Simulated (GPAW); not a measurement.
Runs of GPAW 26.7.0 on Al3Cu. It takes space group Pm-3m (No. 221, cubic). Conventional cell: a = 3.924 Å, b = 3.924 Å, c = 3.924 Å, α = 90.00°, β = 90.00°, γ = 90.00°. Cu (site symmetry m-3m) has 12 Al at 2.77 Å as nearest neighbours. Al (site symmetry 4/mmm) has 4 Cu at 2.77 Å and 8 Al at 2.77 Å as nearest neighbours. The cell comes from a database or a generator and needn't be the stable form of this composition.

| level | gap on the mesh (eV) | pressure (GPa) | relaxed volume (Å³/atom) |
| --- | --- | --- | --- |
| PBEsol | none | 0.1 | 14.78 |
| PBEsol+D4 | none | 0.0 | 14.46 |
| PBEsol+D3(BJ)+ATM | none | 0.0 | (a) |
| PBEsol+D3(BJ) | none | 0.0 | 14.22 |
| PBEsol+D3 | none | 0.0 | (b) |

Alike in all rows: task relaxation of cell and atoms; potentials or basis PAW data sets generated in the run's folder for this functional, pw; no spin polarisation; cell relaxed; k mesh 7 × 7 × 7; cutoff (eV) 600; smearing fermi-dirac 0.05 eV.

Q: Estimate the missing entries.

A: (a) 14.30; (b) 14.42.

Caveats: with this Cu data set, volumes or pressures lay over 1.5 % or 2 GPa off other programs in two to four cells of ten; the real-space grid changes only in steps as the cell moves; pairwise dispersion overbinds metals, which lowers pressure and volume (some runs).

A gap of «none» marks a metal or a gap under the smearing width.

Timing: 5 timed runs behind this (inputs of 4 atoms) needed 66 to 87 s of wall time each (median 86 s), on one thread of Arm Neoverse V1. For example: PBEsol cell relaxation, 66 s; PBEsol+D3 cell relaxation, 83 s; PBEsol+D3(BJ) cell relaxation, 86 s; PBEsol+D4 cell relaxation, 86 s. The times give a sense of scale, and aren't a controlled comparison. The hosts were shared, so the times are rough.
